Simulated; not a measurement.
Input file:

```yaml
crystal:
  lattice:
    - [6.50374274, -1.9294121456, 0.0]
    - [6.50374274, 1.9294121456, 0.0]
    - [-0.0588419204, 0.0, 4.0181868313]
  atoms:
    - { symbol: Nb, position: [0.85347898, 0.85347898, 0.93193928] }
    - { symbol: Nb, position: [0.14652102, 0.14652102, 0.06806072] }
    - { symbol: O, position: [0.850962, 0.850962, 0.48437345] }
    - { symbol: O, position: [0.149038, 0.149038, 0.51562655] }
    - { symbol: O, position: [0.0, 0.0, 0.0] }
    - { symbol: O, position: [0.68510162, 0.68510162, 0.00543203] }
    - { symbol: O, position: [0.31489838, 0.31489838, 0.99456797] }
basis:
  ecutwfc: 500
kpoints:
  mp_grid: { grid: [6, 6, 6] }
hamiltonian:
  xc: r2scan
scf:
  occupations: { method: gaussian, width: 0.02 }
output:
  forces: true
  stress: true
  eigenvalues: true
relax:
  adjacent_minimum: "off"
  f_tol: 0.01
  max_steps: 40
```

Run as
```bash
dft run input.yaml --threads 2 --pin off --max-ram 5120MiB --backend cpu --events-out ev --progress --plain --runs-dir out
```

The calculation used DFT r2SCAN, scalar-relativistic, plane waves, PAW.

From the run's log, abridged:

```
Warning: output.stress: scf.convergence.dr2_threshold = 1e-7 eV (the SCF's general default) is looser than the 7e-10 eV advised for a printed stress (1e-10 eV for each atom of the cell: 7). ...
Pseudopotentials: kind: paw
Pseudopotential: Nb, paw, valence charge 13, recommended cutoff 500 eV (meta_gga)
Pseudopotential: O, paw, valence charge 6, recommended cutoff 500 eV (meta_gga)
Functional definition: r2SCAN
Crystal: 7 atoms, lattice volume = 100.844 Å³
Basis set: ecut = 500 eV, 2557 PW (Γ), exchange–correlation on 200×200×120 points (64 copies of the dense FFT grid, shifted against one another)
Bands: 35, of which v1, the nominal top of the filled ones, is band 28 counted from 1 (27 counted from 0)
Symmetry: 4 space group operations
Space group: C2/m (ITA 12), of the structure as read, at distance tolerance 4.7e-5 Å
k-points: 68 of 216
Initial density: superposition of atomic densities (neutral atoms: chi_scale 0, normalization atom), corrected by the library's trained network
Initial wavefunctions: pseudopotential atomic-orbital guess
Functional: x = r2scan, c = r2scan; τ floored in thin density (d = 2e-4 eV/Å³)
SCF iter   1: F=—  HF=-11977.298302 eV  |F-HF|=—  |Δ(HF+E_count)|=         —  Δρ=1.69e-2  dr2=3.94e-1  dr2_τ=4.95e-1  ethr=1.77e-3  ⟨swp⟩=6.1  Hψ=9431  notcnv=0
SCF iter   2: F=—  HF=-11977.283303 eV  |F-HF|=—  |Δ(HF+E_count)|=   1.50e-2  Δρ=8.68e-3  dr2=3.15e-2  dr2_τ=2.64e-2  ethr=7.04e-4  ⟨swp⟩=2.7  Hψ=4526  notcnv=0  defer=87
SCF iter   3: F=—  HF=-11977.279486 eV  |F-HF|=—  |Δ(HF+E_count)|=   3.82e-3  Δρ=3.28e-3  dr2=7.11e-3  dr2_τ=6.56e-4  ethr=5.62e-5  ⟨swp⟩=2.0  Hψ=3926  notcnv=0  defer=87
SCF iter   4: F=—  HF=-11977.278970 eV  |F-HF|=—  |Δ(HF+E_count)|=   5.16e-4  Δρ=1.31e-3  dr2=1.18e-3  dr2_τ=1.65e-4  ethr=1.27e-5  ⟨swp⟩=2.4  Hψ=4054  notcnv=0  defer=87
SCF iter   5: F=—  HF=-11977.279077 eV  |F-HF|=—  |Δ(HF+E_count)|=   1.08e-4  Δρ=3.27e-4  dr2=9.38e-5  dr2_τ=1.33e-5  ethr=2.10e-6  ⟨swp⟩=2.0  Hψ=3437  notcnv=0  defer=87
SCF iter   6: F=—  HF=-11977.279126 eV  |F-HF|=—  |Δ(HF+E_count)|=   4.84e-5  Δρ=1.04e-4  dr2=1.73e-5  dr2_τ=1.54e-6  ethr=1.67e-7  ⟨swp⟩=2.8  Hψ=4372  notcnv=0  defer=87
SCF iter   7: F=—  HF=-11977.279129 eV  |F-HF|=—  |Δ(HF+E_count)|=   3.23e-6  Δρ=6.36e-5  dr2=4.40e-6  dr2_τ=4.87e-7  ethr=3.08e-8  ⟨swp⟩=2.0  Hψ=3476  notcnv=0  defer=87
SCF iter   8: F=-11977.279130 eV  HF=-11977.279130 eV  |F-HF|=1.71e-7  |Δ(HF+E_count)|=   6.03e-7  Δρ=2.08e-5  dr2=5.92e-7  dr2_τ=7.94e-8  ethr=4.46e-9  ⟨swp⟩=9.1  Hψ=9677  notcnv=0
SCF 1 converged in 8 iterations: F = -11977.279130 eV  dr2 = 5.92e-7
relax step   1: F+E_penalty+E_count = -11977.27912980 eV  Δ(F+E_penalty+E_count) = +0.000e0 eV  max|allowed force component| = 7.523e-1 eV/Å  Δτ_max = 0.0000 Å  (8 SCF iters, dr2 threshold 2.50e-6 eV, accepted)
Initial density: handed on by an earlier stage of this run
Initial wavefunctions: those handed on with the density
SCF iter   1: F=—  HF=-11977.245918 eV  |F-HF|=—  |Δ(HF+E_count)|=         —  Δρ=6.71e-3  dr2=2.41e-2  dr2_τ=3.02e-1  ethr=4.33e-5  ⟨swp⟩=2.0  Hψ=8359  notcnv=0  defer=87
SCF iter   2: F=—  HF=-11977.297071 eV  |F-HF|=—  |Δ(HF+E_count)|=   5.12e-2  Δρ=3.54e-3  dr2=6.02e-3  dr2_τ=1.39e-3  ethr=4.30e-5  ⟨swp⟩=2.0  Hψ=4586  notcnv=0  defer=87
SCF iter   3: F=—  HF=-11977.298182 eV  |F-HF|=—  |Δ(HF+E_count)|=   1.11e-3  Δρ=1.63e-3  dr2=1.89e-3  dr2_τ=3.33e-4  ethr=1.08e-5  ⟨swp⟩=2.0  Hψ=3829  notcnv=0  defer=87
SCF iter   4: F=—  HF=-11977.298282 eV  |F-HF|=—  |Δ(HF+E_count)|=   1.00e-4  Δρ=3.00e-4  dr2=6.75e-5  dr2_τ=1.12e-5  ethr=3.37e-6  ⟨swp⟩=2.0  Hψ=4100  notcnv=0  defer=87
SCF iter   5: F=—  HF=-11977.298305 eV  |F-HF|=—  |Δ(HF+E_count)|=   2.23e-5  Δρ=1.12e-4  dr2=9.36e-6  dr2_τ=1.49e-6  ethr=6.32e-8  ⟨swp⟩=10.0  Hψ=10258  notcnv=0
SCF iter   6: F=-11977.298308 eV  HF=-11977.298311 eV  |F-HF|=2.27e-6  |Δ(HF+E_count)|=   6.07e-6  Δρ=6.25e-5  dr2=3.84e-6  dr2_τ=5.24e-7  ethr=1.67e-8  ⟨swp⟩=5.0  Hψ=8867  notcnv=0
SCF 2 converged in 6 iterations: F = -11977.298308 eV  dr2 = 3.84e-6
relax step   2: F+E_penalty+E_count = -11977.29830844 eV  Δ(F+E_penalty+E_count) = -1.918e-2 eV  max|allowed force component| = 3.323e-1 eV/Å  Δτ_max = 0.0440 Å  (6 SCF iters, dr2 threshold 3.54e-5 eV, accepted)
SCF iter   1: F=—  HF=-11977.297883 eV  |F-HF|=—  |Δ(HF+E_count)|=         —  Δρ=9.83e-4  dr2=6.31e-4  dr2_τ=1.03e-2  ethr=8.97e-6  ⟨swp⟩=3.0  Hψ=5861  notcnv=0  defer=88
SCF iter   2: F=—  HF=-11977.301833 eV  |F-HF|=—  |Δ(HF+E_count)|=   3.95e-3  Δρ=6.70e-4  dr2=1.88e-4  dr2_τ=4.25e-5  ethr=1.13e-6  ⟨swp⟩=2.0  Hψ=4690  notcnv=0  defer=88
SCF iter   3: F=—  HF=-11977.301857 eV  |F-HF|=—  |Δ(HF+E_count)|=   2.39e-5  Δρ=2.86e-4  dr2=5.55e-5  dr2_τ=1.03e-5  ethr=3.36e-7  ⟨swp⟩=2.0  Hψ=3454  notcnv=0  defer=88
SCF iter   4: F=-11977.301868 eV  HF=-11977.301867 eV  |F-HF|=5.24e-7  |Δ(HF+E_count)|=   9.95e-6  Δρ=5.16e-5  dr2=2.93e-6  dr2_τ=3.77e-7  ethr=1.23e-8  ⟨swp⟩=7.6  Hψ=11120  notcnv=0
SCF 3 converged in 4 iterations: F = -11977.301868 eV  dr2 = 2.93e-6
relax step   3: F+E_penalty+E_count = -11977.30186776 eV  Δ(F+E_penalty+E_count) = -3.559e-3 eV  max|allowed force component| = 1.660e-1 eV/Å  Δτ_max = 0.0076 Å  (4 SCF iters, dr2 threshold 6.90e-6 eV, accepted)
SCF iter   1: F=—  HF=-11977.296384 eV  |F-HF|=—  |Δ(HF+E_count)|=         —  Δρ=1.31e-3  dr2=7.43e-4  dr2_τ=1.82e-2  ethr=2.20e-5  ⟨swp⟩=3.0  Hψ=5950  notcnv=0  defer=87
SCF iter   2: F=—  HF=-11977.303012 eV  |F-HF|=—  |Δ(HF+E_count)|=   6.63e-3  Δρ=8.57e-4  dr2=2.95e-4  dr2_τ=5.68e-5  ethr=1.33e-6  ⟨swp⟩=2.0  Hψ=5201  notcnv=0  defer=87
SCF iter   3: F=—  HF=-11977.303130 eV  |F-HF|=—  |Δ(HF+E_count)|=   1.18e-4  Δρ=4.08e-4  dr2=1.69e-4  dr2_τ=2.66e-5  ethr=5.26e-7  ⟨swp⟩=2.0  Hψ=3459  notcnv=0  defer=87
SCF iter   4: F=-11977.303112 eV  HF=-11977.303111 eV  |F-HF|=1.47e-6  |Δ(HF+E_count)|=   1.96e-5  Δρ=6.01e-5  dr2=4.10e-6  dr2_τ=7.20e-7  ethr=9.60e-9  ⟨swp⟩=8.1  Hψ=11932  notcnv=0
SCF 4 converged in 4 iterations: F = -11977.303112 eV  dr2 = 4.10e-6
relax step   4: F+E_penalty+E_count = -11977.30311224 eV  Δ(F+E_penalty+E_count) = -1.244e-3 eV  max|allowed force component| = 2.176e-2 eV/Å  Δτ_max = 0.0100 Å  (4 SCF iters, dr2 threshold 5.38e-6 eV, accepted)
SCF iter   1: F=—  HF=-11977.302910 eV  |F-HF|=—  |Δ(HF+E_count)|=         —  Δρ=1.59e-4  dr2=1.15e-5  dr2_τ=2.37e-4  ethr=1.84e-7  ⟨swp⟩=2.0  Hψ=5400  notcnv=0  defer=22
SCF iter   2: F=—  HF=-11977.303123 eV  |F-HF|=—  |Δ(HF+E_count)|=   2.13e-4  Δρ=9.21e-5  dr2=4.09e-6  dr2_τ=6.76e-7  ethr=2.05e-8  ⟨swp⟩=2.0  Hψ=4828  notcnv=0  defer=20
SCF iter   3: F=—  HF=-11977.303124 eV  |F-HF|=—  |Δ(HF+E_count)|=   1.47e-6  Δρ=4.79e-5  dr2=2.13e-6  dr2_τ=3.47e-7  ethr=7.30e-9  ⟨swp⟩=2.0  Hψ=3457  notcnv=0  defer=20
SCF iter   4: F=—  HF=-11977.303124 eV  |F-HF|=—  |Δ(HF+E_count)|=   1.67e-7  Δρ=1.05e-5  dr2=1.29e-7  dr2_τ=1.74e-8  ethr=3.80e-9  ⟨swp⟩=2.0  Hψ=3456  notcnv=0  defer=20
SCF iter   5: F=-11977.303124 eV  HF=-11977.303124 eV  |F-HF|=2.72e-8  |Δ(HF+E_count)|=   7.05e-8  Δρ=4.33e-6  dr2=2.86e-8  dr2_τ=1.39e-9  ethr=1.79e-10  ⟨swp⟩=7.0  Hψ=8430  notcnv=0
SCF 5 converged in 5 iterations: F = -11977.303124 eV  dr2 = 2.86e-8
relax step   5: F+E_penalty+E_count = -11977.30312441 eV  Δ(F+E_penalty+E_count) = -1.217e-5 eV  max|allowed force component| = 1.694e-2 eV/Å  Δτ_max = 0.0010 Å  (5 SCF iters, accepted)
SCF iter   1: F=—  HF=-11977.303119 eV  |F-HF|=—  |Δ(HF+E_count)|=         —  Δρ=6.00e-5  dr2=1.42e-6  dr2_τ=3.46e-5  ethr=2.71e-8  ⟨swp⟩=2.0  Hψ=5194  notcnv=0
SCF iter   2: F=—  HF=-11977.303131 eV  |F-HF|=—  |Δ(HF+E_count)|=   1.17e-5  Δρ=3.45e-5  dr2=5.29e-7  dr2_τ=9.25e-8  ethr=2.53e-9  ⟨swp⟩=2.0  Hψ=4828  notcnv=0
SCF iter   3: F=-11977.303131 eV  HF=-11977.303131 eV  |F-HF|=2.43e-9  |Δ(HF+E_count)|=   1.34e-7  Δρ=7.27e-6  dr2=4.11e-8  dr2_τ=9.95e-9  ethr=1.79e-10  ⟨swp⟩=5.8  Hψ=10422  notcnv=0
SCF 6 converged in 3 iterations: F = -11977.303131 eV  dr2 = 4.11e-8
relax step   6: F+E_penalty+E_count = -11977.30313128 eV  Δ(F+E_penalty+E_count) = -6.871e-6 eV  max|allowed force component| = 2.385e-4 eV/Å  Δτ_max = 0.0004 Å  (3 SCF iters, accepted)
SCF iter   1: F=—  HF=-11977.303131 eV  |F-HF|=—  |Δ(HF+E_count)|=         —  Δρ=7.27e-6  dr2=4.11e-8  dr2_τ=9.95e-9  ethr=7.34e-11  ⟨swp⟩=1.0  Hψ=9655  notcnv=0
SCF iter   2: F=-11977.303131 eV  HF=-11977.303131 eV  |F-HF|=1.18e-10  |Δ(HF+E_count)|=   6.62e-9  Δρ=3.17e-6  dr2=1.60e-8  dr2_τ=1.12e-9  ethr=7.34e-11  ⟨swp⟩=4.0  Hψ=6623  notcnv=0
SCF 7 converged in 2 iterations: F = -11977.303131 eV  dr2 = 1.60e-8
SCF converged after 2 iterations
Free energy (F): -11977.303131 eV
Harris-Foulkes:  -11977.303131 eV  (|F-HF|=1.18e-10)
Internal energy: -11977.303131 eV  (E = F + TS)
E sigma→0 (E₀):  -11977.303131 eV
Fermi energy:    6.969271 eV
--- Per-component energies (eV) ---
  E_band       = -550.823561
  E_kinetic    = 1660.878060
  E_local      = -4776.506239  (includes V_loc(G=0)·N_el)
  E_nonlocal   = 464.657813
  E_hartree    = 1715.521379
  E_xc         = -704.546996
  E_vxc        = -999.367289  (∫ρ·V_xc dr)
  E_paw        = -6976.244215  (= ΣΔE_a)
  E_vpaw       = -395.527372  (= ΣTr[D̂ρ^β])
  E_aug_tail   = 0.005206  (compensation charges beyond the density's cutoff)
  E_vtau       = 63.991720  (kinetic-family band-sum trace: ∫τ·v_τ [+ j·A + Jᵃ·Aᵃ] dr)
  E_ewald      = -3360.523573
  E_core_change = -0.544566  (= ΣΔE_core)
  E_smearing   =  0.000000  (= −TS)
--- Forces (eV/Å), atoms counted from 1 ---
  atom   1  Nb    -0.00001858     0.00000000    -0.00010083
  atom   2  Nb     0.00001858     0.00000000     0.00010083
  atom   3  O      0.00021831     0.00000000     0.00005254
  atom   4  O     -0.00021831     0.00000000    -0.00005254
  atom   5  O      0.00000000     0.00000000     0.00000000
  atom   6  O     -0.00002709     0.00000000     0.00015104
  atom   7  O      0.00002709     0.00000000    -0.00015104
--- Stress (GPa, compression-positive) ---
       -4.565890       0.000000       0.136237
        0.000000      -4.587391       0.000000
        0.136242       0.000000      -3.004972
  P = ⅓ Tr σ = -4.0528 GPa (-40.528 kbar)
--- Band table (eV; the first three rows and the last of 68) ---
  k-point 0: bands = ["-50.8831", "-50.8616", "-26.4852", "-26.3750", "-26.3644", "-26.2226", "-26.1602", "-26.1571", "-13.0470", "-12.4801", "-11.8243", "-11.7712", "-11.7322", "1.1008", "1.1771", "1.2030", "2.8102", "2.8675", "3.3495", "3.5705", "3.6220", "3.9386", "4.0805", "4.1598", "4.3217", "4.4802", "4.6513", "4.7848", "8.5817", "8.9212", "9.1970", "10.4079", "10.5943", "11.2423", "11.5178"]
  k-point 1: bands = ["-50.8826", "-50.8611", "-26.4840", "-26.4083", "-26.3960", "-26.2214", "-26.1597", "-26.1561", "-13.0230", "-12.4728", "-11.7964", "-11.5798", "-11.4944", "1.0618", "1.1616", "1.1768", "2.1881", "2.7069", "2.8571", "3.2315", "3.5006", "3.6623", "3.9209", "4.0933", "4.2731", "4.3152", "4.3693", "4.8126", "8.9402", "9.3773", "9.6559", "10.6242", "10.7238", "11.2594", "11.9181"]
  k-point 2: bands = ["-50.8815", "-50.8601", "-26.4836", "-26.4738", "-26.4564", "-26.2191", "-26.1584", "-26.1542", "-12.9875", "-12.4617", "-11.7882", "-11.0935", "-10.9758", "0.7366", "1.1226", "1.1269", "1.3576", "1.5480", "1.9649", "2.7618", "3.1203", "3.5551", "3.6059", "3.7320", "3.9694", "4.3710", "4.4255", "5.2241", "9.4583", "10.2345", "10.5262", "11.1314", "11.2188", "11.3431", "12.6511"]
  k-point 67: bands = ["-50.8788", "-50.8618", "-26.5102", "-26.4976", "-26.3487", "-26.2825", "-26.2221", "-26.1490", "-12.8376", "-12.4932", "-11.8764", "-10.8063", "-10.7024", "0.1893", "0.5154", "0.6532", "0.9684", "1.7819", "2.0950", "2.6601", "3.0850", "3.2118", "3.3498", "3.9993", "4.0885", "4.2045", "4.5813", "5.4432", "9.3908", "10.6375", "10.7917", "11.1860", "11.2659", "11.7164", "11.7485"]
--- Relaxed structure (6 steps of the walk, 6 accepted, 0 SCFs on fresh bases) ---
  F+E_penalty+E_count = -11977.30313128 eV   max|allowed force component| = 2.385e-4 eV/Å
  atoms:
    - { symbol: Nb, position: [0.85367641, 0.85367641, 0.93504327] }
    - { symbol: Nb, position: [0.14632358, 0.14632358, 0.06495672] }
    - { symbol: O, position: [0.85130499, 0.85130499, 0.49418538] }
    - { symbol: O, position: [0.14869500, 0.14869500, 0.50581461] }
    - { symbol: O, position: [0.0, 0.0, 0.0] }
    - { symbol: O, position: [0.68499482, 0.68499482, 0.00381989] }
    - { symbol: O, position: [0.31500517, 0.31500517, 0.99618010] }
```

The relaxation met its thresholds.

It took 63 s on 2 threads of Intel(R) Xeon(R) 6975P-C (Granite Rapids) (shared host), peak memory 0.87 GiB.